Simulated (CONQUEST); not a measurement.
LaBiS2O:

```xyz
10
Lattice="4.0555 0.0000 0.0000 0.0000 4.0555 0.0000 0.0000 0.0000 14.1733" Properties=species:S:1:pos:R:3 pbc="T T T"
Bi    0.0000    2.0277   12.2992
Bi    2.0277    0.0000    1.8741
La    2.0277    0.0000    8.3302
La    0.0000    2.0277    5.8430
S     0.0000    2.0277    9.7824
S     2.0277    0.0000    4.3909
S     2.0277    0.0000   12.6145
S     0.0000    2.0277    1.5588
O     2.0277    2.0277    7.0866
O     0.0000    0.0000    7.0866
```

The cell is a database's computed one.

```yaml
Program: CONQUEST 1.3
Task: single point
Functional: PBEsol
Potentials_or_basis: PseudoDojo NC PBEsol, DZP, grid cutoff 150 Ha
k_mesh: 7 × 7 × 2
Occupations: fermi-dirac, width 0.05 eV
Spin: no spin polarisation
```

On this cell: pressure -1.8 GPa; largest force 0.269 eV/Å; band gap on the k mesh 0.96 eV, indirect (least direct gap 1.08 eV).

The same run follows on a disturbed copy (atoms moved at random, drawn with an rms of 0.05 Å):

```xyz
10
Lattice="4.0555 0.0000 0.0000 0.0000 4.0555 0.0000 0.0000 0.0000 14.1733" Properties=species:S:1:pos:R:3 pbc="T T T"
Bi    0.0147    2.0437   12.2823
Bi    1.9554    4.0455    1.8976
La    2.0216    0.0284    8.2934
La    0.0050    2.0284    5.8662
S     4.0410    2.0693    9.8540
S     2.0451    4.0162    4.3210
S     1.9780    0.0305   12.6215
S     4.0237    2.0624    1.5493
O     2.0306    2.0055    7.0809
O     0.0197    4.0436    7.0510
```

Q: What does the disturbed cell give?

A: The energy moves by +20.1 meV/atom; pressure -0.1 GPa; largest force 1.703 eV/Å; band gap on the k mesh 1.12 eV, direct.

Forces in eV/Å, atoms in the order of the input:
```
Bi   0.011 -0.005  1.314
Bi   0.001 -0.011 -1.327
La   0.095 -0.266  0.717
La   0.023 -0.088 -0.944
S    0.020 -0.035 -1.703
S   -0.027  0.050  1.625
S   -0.011 -0.006  0.105
S    0.017 -0.001 -0.113
O    0.048  0.278  0.060
O   -0.184  0.091  0.260
```

Stress tensor (GPa, compression positive):
```
-1.38 -0.01  0.10
-0.01 -1.21 -0.26
 0.10 -0.26  2.29
```

Caveats: spin-orbit coupling is left out, which as a rule narrows the gap of such compounds by several tenths of an eV; an odd mesh through Γ misses points on the zone boundary, where band edges often lie; the basis of atomic orbitals isn't converged, which shifts pressures, moduli and gaps.

Time and hardware: of two timed runs behind this (PBEsol single point), the shorter took 5.6 min of wall time and the longer 5.8 min, on one thread of Intel Xeon 6975P-C (Granite Rapids). Launch command: `OMP_NUM_THREADS=1 Conquest`. The hosts were shared, so the times are rough.
